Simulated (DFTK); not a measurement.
# Mg2Ge under changes of volume

One of the cells (21.621 Å³/atom); the others are scaled copies at fixed shape and fractional positions:

```
Ge Mg
1.0
     0.00000    3.18900    3.18900
     3.18900    0.00000    3.18900
     3.18900    3.18900    0.00000
Ge Mg
1 2
Direct
  0.00000 0.00000 0.00000
  0.75000 0.75000 0.75000
  0.25000 0.25000 0.25000
```

- Program: DFTK 0.8.2
- Functional: PBEsol
- Potentials or basis: dojo.nc.sr.pbesol.v0_4_1.standard.upf (PBEsol)
- Cutoff: 1143 eV
- k mesh: 7 × 7 × 7
- Occupations: fermi-dirac, width 0.05 eV
- Spin: no spin polarisation

```csv
volume (Å³/atom),energy over the lowest point (meV/atom),pressure (GPa),gap on the mesh (eV)
20.324,11.43,3.3,0.17
20.756,4.32,1.9,0.18
21.188,0.62,0.8,0.20
21.621,0.00,-0.3,0.22
22.053,2.16,-1.3,0.23
22.486,?,?,?
22.918,13.77,-3.0,0.26
```

What does the run at 22.486 Å³/atom give?

Energy over the lowest point 6.83 meV/atom; pressure -2.2 GPa; gap on the mesh 0.25 eV.

Worked out: A Birch-Murnaghan fit of order 3 (a polynomial in V^(-2/3)) to the other rows has its minimum at 21.50 Å³/atom with B0 = V·E''(V) = 53 GPa and B' = 4.1. It gives 6.84 meV/atom at 22.486 Å³/atom, against the run's 6.83, and -dE/dV = -2.2 GPa, against -2.2. A straight line through the other rows of the gap, of slope 0.771 eV per unit of ln V, gives 0.25 eV, against the run's 0.25.

Energies are extrapolated to zero smearing.

Caveats: an odd mesh through Γ misses points on the zone boundary, where band edges often lie. Spin-orbit coupling on Ge is left out.

Timing: 7 timed runs behind this (PBEsol single point; inputs of 3 atoms) took 3.4 to 4 min of wall time each (median 3.7 min), on one thread of Intel Xeon Platinum 8259CL (Skylake/Cascade Lake). Launch command: `julia --threads=1 run.jl`. The hosts were shared with other jobs.
